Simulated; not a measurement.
TbSb:

```
Tb Sb
1.0
     0.00000    3.08500    3.08500
     3.08500    0.00000    3.08500
     3.08500    3.08500    0.00000
Tb Sb
1 1
Direct
  0.50000 0.50000 0.50000
  0.00000 0.00000 0.00000
```

Alike in all runs: program unnamed; functional PBE; potentials or basis built-in PAW; cutoff 420 eV (not typed: the program's choice for these potentials); k mesh 8 × 8 × 8; occupations fermi-dirac, width 0.05 eV.

Starts and where they ended:

| start | free energy over the lowest (meV/atom) | net moment (μB) | site or absolute moments (μB) | gap |
| --- | --- | --- | --- | --- |
| collinear spin, ferromagnetic start of up to 6 μB | 0.0 | 5.93 | Tb +5.87; Sb -0.03 | none (metal or under the smearing width) |
| collinear spin, random start of up to 0.21 μB | 0.0 | 5.93 | Tb +5.87; Sb -0.03 | none (metal or under the smearing width) |
| no spin polarisation | 2798.5 | - | - | none (metal or under the smearing width) |

Allowing spin polarisation gains 2799 meV/atom. A still lower state may exist.

Caveats: without U or exact exchange the f levels are misplaced, which can close gaps and shift moments and volumes; the magnetic or orbital state may not be the lowest (some runs); spin-orbit coupling is left out, which moves the levels of the heavy elements (some runs).

Cost: 3 timed runs behind this (PBE single point; inputs of 2 atoms) needed 1.1 to 14 s of wall time each, on 2 threads of Intel Xeon 6975P-C (Granite Rapids). Launch command: `dft run input.yaml --threads 2 --pin off --max-ram 5632MiB --backend cpu --events-out ev --progress --plain --runs-dir out`. The hosts were shared, and the program was a development build.
